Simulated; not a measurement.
A run of the program:

File input.yaml:

```yaml
crystal:
  lattice:
    - [3.2879671587, 0.0, 0.0]
    - [-1.6439835793, 2.8474630862, 0.0]
    - [0.0, 0.0, 7.13044135]
  atoms:
    - { symbol: Zn, position: [-0.021787, -0.015867, 0.249259] }
    - { symbol: Zn, position: [0.005059, 0.004431, 0.748801] }
    - { symbol: O, position: [0.658847, 0.326572, 0.75104] }
    - { symbol: O, position: [0.349593, 0.667466, 0.255713] }
hamiltonian:
  xc: pbe
  pseudopotentials: { kind: paw }
kpoints:
  mp_grid: { grid: [9, 9, 4] }
scf:
  occupations: { method: fermi_dirac, width: 0.05 }
output:
  forces: true
  stress: true
  eigenvalues: true
```

Potentials or basis: built-in PAW.

Run with:

```console
$ dft run input.yaml --threads 2 --pin off --max-ram 5120MiB --backend cpu --events-out ev --progress --plain --runs-dir out
```

Hardware: 2 threads of Arm Neoverse V1 (shared host).

**Question.** Estimate the wall time of this run.

**Answer.** Run time: 12 s on 2 threads of Arm Neoverse V1 (shared host), peak memory 0.5 GiB. Counts: scf iterations 8, plane waves 1319, k points 163, bands 22.
